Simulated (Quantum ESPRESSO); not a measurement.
Input of a Quantum ESPRESSO 7.5 run:

File pw.in:

```
&CONTROL
  calculation = 'scf'
  prefix = 'pwscf'
  outdir = './tmp'
  pseudo_dir = './pseudo'
  tprnfor = .true.
  tstress = .true.
  disk_io = 'low'
/
&SYSTEM
  ibrav = 0
  celldm(1) = 8
  nat = 4
  ntyp = 3
  ecutwfc = 55
  ecutrho = 440
  nbnd = 31
  occupations = 'smearing'
  smearing = 'fd'
  degauss = 0.00367493
  nspin = 2
  starting_magnetization(1) = 0.3889
  starting_magnetization(2) = 0
  starting_magnetization(3) = 0
/
&ELECTRONS
  conv_thr = 8d-10
  electron_maxstep = 120
  mixing_beta = 0.3
/
ATOMIC_SPECIES
Gd   157.2500 Gd.paw.z_18.atompaw.wentzcovitch.v1.2.upf
Se    78.9710 Se_pbe_v1.uspp.F.UPF
Na    22.9898 na_pbe_v1.5.uspp.F.UPF
CELL_PARAMETERS alat
  0.4925934411559   0.2843989558445   1.6328049502795
 -0.4925934411559   0.2843989558445   1.6328049502795
  0.0000000000000  -0.5687979117126   1.6328049502795
ATOMIC_POSITIONS crystal
Gd     0.0000000000    0.0000000000    0.0000000000
Se     0.2554661900    0.2554661900    0.2554661900
Se     0.7445338100    0.7445338100    0.7445338100
Na     0.5000000000    0.5000000000    0.5000000000
K_POINTS automatic
8 8 8 0 0 0
```

pp_density.in

```
&INPUTPP
  prefix = 'pwscf'
  outdir = './tmp'
  filplot = 'density.dat'
  plot_num = 0
/
&PLOT
  nfile = 1
  filepp(1) = 'density.dat'
  iflag = 3
  output_format = 6
  fileout = 'density.cube'
/
```

pp_potential.in

```
&INPUTPP
  prefix = 'pwscf'
  outdir = './tmp'
  filplot = 'potential.dat'
  plot_num = 11
/
&PLOT
  nfile = 1
  filepp(1) = 'potential.dat'
  iflag = 3
  output_format = 6
  fileout = 'potential.cube'
/
```

File pp_spin.in:

```
&INPUTPP
  prefix = 'pwscf'
  outdir = './tmp'
  filplot = 'spin.dat'
  plot_num = 6
/
&PLOT
  nfile = 1
  filepp(1) = 'spin.dat'
  iflag = 3
  output_format = 6
  fileout = 'spin.cube'
/
```

Potentials or basis: SSSP 1.3 efficiency PBE.

Launch:

```console
$ OMP_NUM_THREADS=1 mpirun -n 2 pw.x -nk 2 -in pw.in > pw.out
$ OMP_NUM_THREADS=1 mpirun -n 1 pp.x -in pp_density.in > pp_density.out
$ OMP_NUM_THREADS=1 mpirun -n 1 pp.x -in pp_potential.in > pp_potential.out
$ OMP_NUM_THREADS=1 mpirun -n 1 pp.x -in pp_spin.in > pp_spin.out
```

(1) Estimate the absolute moment.

(2) Predict the pressure.

Answers

(1) 7.05 μB per cell.

(2) 0.9 GPa.

Caveat: a cell with one magnetic atom can't hold antiferromagnetic order, which such compounds often take.

Run time: the PBE single point behind this (4 atoms in its input) took 8.6 min of wall time on 2 MPI ranks of Intel Xeon 6975P-C (Granite Rapids). The host was shared with other jobs, which can slow a run.
